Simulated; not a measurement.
**Structures of ZnCdS$_{2}$: which is lowest?**

Plane-wave DFT with scalar-relativistic PAW potentials, cutoff 420 eV, Γ-centred meshes chosen by cell and gap, Gaussian smearing with energies taken to zero width. Every cell was relaxed (cell and atoms) in a run of its own, within the symmetry of its start. Functional: PBE.

Relaxed structures (starts from databases or built by putting these elements on another compound's sites):
A. P6_3/mmc, 8 atoms in the computed cell, a = 3.779 Å, c = 15.057 Å; sites (symmetry × multiplicity) Zn -6m2 × 2, Cd -3m. × 2, S 3m. × 4; start: built
B. I-42d, 8 atoms in the computed cell, a = 5.707 Å, c = 11.243 Å; sites (symmetry × multiplicity) Cd -4.. × 4, Zn -4.. × 4, S .2. × 8; start: built
C. P3m1, 4 atoms in the computed cell, a = 4.006 Å, c = 6.624 Å; sites (symmetry × multiplicity) Zn 3m. × 1, Cd 3m. × 1, S 3m. × 1 + 3m. × 1; start: database
D. P-4m2, 4 atoms in the computed cell, a = 4.000 Å, c = 5.734 Å; sites (symmetry × multiplicity) Cd -4m2 × 1, Zn -4m2 × 1, S 2mm. × 2; start: built

**Question.** Rank them by energy. Could pressure change the order?

**Answer.**
| structure | group | E − E(lowest) (meV/atom) | V (Å³/atom) | gap on mesh (eV) |
| --- | --- | --- | --- | --- |
| B | I-42d | 0.0 | 22.89 | 1.42 |
| D | P-4m2 | 9.8 | 22.94 | 1.37 |
| C | P3m1 | 25.2 | 23.02 | 1.32 |
| A | P6_3/mmc | 530 | 23.28 | 0.00 |

B is lowest, 10 meV/atom under D. The two lowest differ in volume by under 3 %, too little for a first-order estimate of what pressure does to that pair (other pairs aren't weighed here); with rigid cells even 3 % in favour of the higher one would need about 2 GPa. Other structures may lie lower than all of these, and vibrations aren't counted.

Run times: 4 timed runs behind this (PBE cell relaxation; inputs of 4 to 8 atoms) needed 20 s to 3.2 min of wall time each, on 1 to 2 threads of Arm Neoverse V1 or Intel Xeon 6975P-C (Granite Rapids). Launch command of the longest: `dft run input.yaml --threads 1 --pin off --max-ram 2560MiB --backend cpu --events-out ev --progress --plain --runs-dir out`. The hosts were shared with other jobs. The program was a development build.
